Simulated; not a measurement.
**CaF2 (Fm-3m), a vibration from a frozen displacement**

Method: DFT PBEsol, scalar-relativistic, plane waves, PAW. The runs took a 420 eV cutoff, a Γ-centred 8×8×8 mesh and Gaussian smearing (0.05 eV). No spin polarisation. Energies are free energies at this smearing, counted from the undisturbed cell; pressure is positive in compression.

Reference structure (relaxed at this level):

```yaml
crystal:
  lattice:
    - [0.00000, 2.71038, 2.71038]
    - [2.71038, 0.00000, 2.71038]
    - [2.71038, 2.71038, 0.00000]
  atoms:
    - { symbol: Ca, position: [0.00000, 0.00000, 0.00000] }
    - { symbol: F, position: [0.25000, 0.25000, 0.25000] }
    - { symbol: F, position: [0.75000, 0.75000, 0.75000] }
```

Every Ca atom is moved by x along the Cartesian unit vector (0.577, -0.577, -0.577); the cell and all other atoms stay fixed. The cell's volume is 39.82 Å³; the moved atoms weigh 40.078 u together and the others 37.997 u. Some rows repeat others by symmetry and weren't run.

```csv
x (Å),ΔE (meV/cell),total force on the moved atoms along the move (eV/Å),pressure (GPa)
-0.2000,96.52,1.0436,1.7863
-0.1750,72.50,0.8806,1.3532
-0.1500,52.38,0.7308,0.9837
-0.1250,35.86,0.5924,0.6753
-0.1000,22.69,0.4632,0.4258
-0.0750,12.64,0.3412,0.2335
-0.0500,5.58,0.2245,0.0971
-0.0250,1.39,0.1114,0.0157
0.0000,0.00,0.0000,-0.0114
0.0250,1.39,-0.1114,0.0157
0.0500,5.58,-0.2245,0.0971
0.0750,12.64,-0.3412,0.2335
0.1000,22.69,-0.4632,0.4258
0.1250,35.86,-0.5924,0.6753
0.1500,52.38,-0.7308,0.9837
0.1750,72.50,-0.8806,1.3532
0.2000,96.52,-1.0436,1.7863
```

Problem. What frequency belongs to this motion?

Solution. The force constant is k = −dF/dx = 4.455 eV/Å², from the parabola through x = -0.0250, 0 and 0.0250. In every cell the moved atoms swing against the rest, so the mass is μ = m₁m₂/(m₁ + m₂) = 19.505 u, and ν̃ = 521.5 cm⁻¹ × √(|k|/μ) = 249 cm⁻¹. To first order in x, and within 1 %, the force on every atom lies along the move and, within each of the two groups, in proportion to the atom's mass, so this is itself a mode at the zone centre of this cell, taken without macroscopic field (the transverse frequency in a polar insulator).

Problem. How far does the harmonic law reach?

Solution. At x = -0.200 Å, kx²/2 = 89.10 meV against the computed 96.52 meV (+8.3 %): the well stiffens in this direction at large amplitude.

Problem. The pressure changes with x². What does that say about the frequency under compression?

Solution. With E = k(V)x²/2, k ∝ V^(−2γ) and x scaling with the cell as V^(1/3), P − P0 = −∂E/∂V = (2γ − 2/3) ΔE/V. At x = 0.0500 Å, V(P − P0) = 39.82 × 0.10852 / 160.2 eV = 26.97 meV and ΔE = 5.58 meV, so γ = 1/3 + V(P − P0)/(2ΔE) = 2.75. This is the Grüneisen parameter of the motion under uniform scaling of the cell: shrinking the cell evenly by 1 % in volume raises the frequency by about 2.75 %.

Cost: 9 runs of about 0.16 core-minutes in all, on AMD EPYC 9R45 (Zen 5) (shared hosts).